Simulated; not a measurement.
This script for an equation of state with a fit of Al, space group Fm-3m with the program, Python API holds a mistake.

`eos.py`
```python
'''Bulk modulus of Al from an E(V) curve.'''

import dft
import numpy as np
from pymatgen.analysis.eos import EOS

VECTORS = np.array([
    [0.0, 2.024805, 2.024805],
    [2.024805, 0.0, 2.024805],
    [2.024805, 2.024805, 0.0],
])
SITES = [
    ('Al', [0.0, 0.0, 0.0]),
]


def crystal_on(cell):
    crystal = dft.Crystal(lattice=dft.Lattice.of(cell))
    for symbol, position in SITES:
        crystal = crystal.atom(symbol, position)
    return crystal

# uniform scaling of the cell
volumes, energies, pressures = [], [], []
for scale in np.linspace(0.94, 1.06, 7):
    cell = VECTORS * scale ** (1 / 3)
    calc = (
        crystal_on(cell).calculation()
        .basis(450)  # cutoff of the orbital basis
        .occupations('methfessel_paxton', width=0.1)
        .functional('PBEsol')
        .pseudopotentials('paw')
        .mixing('anderson', beta=1.9, ndim=1)
        .scf(max_iterations=65)
        .kpoints(12, 12, 12)
        .stress()
    )
    summary = calc.run().report
    volumes.append(abs(np.linalg.det(cell)) / len(SITES))
    energies.append(summary['free_energy_ev'] / len(SITES))
    pressures.append(np.trace(summary['stress_gpa']) / 3)
    print(f'V = {volumes[-1]:8.4f} A^3/atom  F = {energies[-1]:.5f} eV/atom  P = {pressures[-1]:8.3f} GPa')

for form in ['murnaghan', 'vinet']:
    fit = EOS(eos_name=form).fit(volumes, energies)
    print(f'{form:18s} V0 {fit.v0:8.4f} A^3/atom  B0 {fit.b0_GPa:7.1f} GPa  B1 {fit.b1:5.2f}')
```

Output of `python eos.py`:
```text
Traceback (most recent call last):
  File "eos.py", line 38, in <module>
    summary = calc.run().report
              ~~~~~~~~^^
  ...
dft.RefusalError: invalid value for `scf.mixing.beta`: must be finite and in (0, 1]; got 1.9
```
(Library frames cut from the traceback.)

Find the fault and give the corrected script.

The fault: the mixing step is too large. Mended:

```diff
--- before
+++ after
@@ -32,3 +32,2 @@
         .pseudopotentials('paw')
-        .mixing('anderson', beta=1.9, ndim=1)
         .scf(max_iterations=65)
```

The mended script runs so:

```console
$ python eos.py
V =  15.6066 A^3/atom  F = -524.54881 eV/atom  P =    3.586 GPa
V =  15.9386 A^3/atom  F = -524.55418 eV/atom  P =    1.623 GPa
V =  16.2707 A^3/atom  F = -524.55565 eV/atom  P =   -0.177 GPa
V =  16.6027 A^3/atom  F = -524.55356 eV/atom  P =   -1.814 GPa
V =  16.9348 A^3/atom  F = -524.54825 eV/atom  P =   -3.278 GPa
V =  17.2668 A^3/atom  F = -524.54009 eV/atom  P =   -4.584 GPa
V =  17.5989 A^3/atom  F = -524.52936 eV/atom  P =   -5.745 GPa
murnaghan          V0  16.2342 A^3/atom  B0    84.5 GPa  B1  4.26
vinet              V0  16.2347 A^3/atom  B0    84.5 GPa  B1  4.14
```

Notes:
- Absolute energies stand on the zero of these potentials, so only differences at equal settings mean something.
- The mesh is modest for a metal, so energies can be off by several to tens of meV an atom and pressures by half a GPa or more; differences at equal mesh fare better.
- Pressure is positive in compression.
- Run time: 4.2 s on 1 thread of Arm Neoverse V2, with other jobs on the host, peak memory 0.4 GiB.
